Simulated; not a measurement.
**What strain does to Li2Se (Fm-3m)**

A 3-atom cell of Li2Se started from a crystallographic database, relaxed with r2SCAN. The symmetry is Fm-3m (No. 225, cubic); conventional cell a = 5.987 Å, 17.88 Å³ an atom. Around Li lie 4 Se at 2.59 Å; around Se lie 8 Li at 2.59 Å.

The axes x, y and z are those of this cell:
```
Li Se
1.0
     0.00000    2.99346    2.99346
     2.99346    0.00000    2.99346
     2.99346    2.99346    0.00000
Li Se
2 1
Direct
  0.25000 0.25000 0.25000
  0.75000 0.75000 0.75000
  0.00000 0.00000 0.00000
```

Unstrained: The PBE gap is indirect, 2.974 eV (Γ to X), below the direct gap of 3.419 eV at Γ. The r2SCAN gap is indirect, 3.478 eV (Γ to X), below the direct gap of 4.097 eV at Γ. HSE06 gives an indirect gap of 3.816 eV, from Γ to X; the least direct gap is 4.383 eV at Γ. Meshes: PBE 8×8×8, r2SCAN 8×8×8, HSE06 6×6×6. Strains are changes of length per length. After each strain the atoms were relaxed again with r2SCAN within the symmetry that the strain leaves, so tilts or polar shifts that break it weren't tested; points keep the names that they have in the unstrained zone. (Simulation; spin polarisation is off.)

Changes of the least gap in eV (an overlap counts as a negative gap):
```json
{"strain": "epitaxial +1.17 % in the xy plane, free normal strain -0.58 %", "volume change (%)": "+1.8", "space group": "I4/mmm", "PBE": "-0.066", "r2SCAN": "-0.070", "HSE06": "-0.069", "energy rise, r2SCAN (meV/atom)": "1.2"}
{"strain": "biaxial +3.79 % in x and y, z held", "volume change (%)": "+7.7", "space group": "I4/mmm", "PBE": "-0.103", "r2SCAN": "-0.113", "HSE06": "-0.110", "energy rise, r2SCAN (meV/atom)": "13.4"}
```

Epitaxial +1.17 % in the xy plane, free normal strain -0.58 %. HSE06: the gap goes from 3.816 to 3.747 eV (-0.069 eV); with r2SCAN the top three valence levels at Γ, degenerate before, become 1+2 from the top over 56 meV. Stress change with r2SCAN, compression positive: xx -0.89, yy -0.89, zz +0.01 GPa.

Biaxial +3.79 % in x and y, z held. HSE06: the gap goes from 3.816 to 3.706 eV (-0.110 eV); with r2SCAN the top three valence levels at Γ, degenerate before, become 1+2 from the top over 111 meV. Stress change with r2SCAN, compression positive: xx -2.88, yy -2.88, zz -1.05 GPa.

The runs are scalar-relativistic, without spin-orbit coupling.

The meshes of the hybrids are coarse, so their gaps aren't converged to the digits shown.

The splittings at Γ are without spin-orbit coupling, which regroups them where it is of like size or larger.

Wall-clock times with 3 atoms in the input: PBE single point (3 runs), 0.63 to 1 s each; r2SCAN single point (3 runs), 1.5 to 2.5 s each; HSE06 single point (3 runs), 29 to 33 s each. They ran on 4 threads of Arm Neoverse V2 or Intel Xeon Platinum 8488C (Sapphire Rapids). Launch command: `dft run input.yaml --threads 4 --pin off --max-ram 5529MiB --backend cpu --events-out ev --progress --plain --runs-dir out`. This isn't a like-for-like benchmark. The hosts were shared, so the times are rough. The program was a development build.
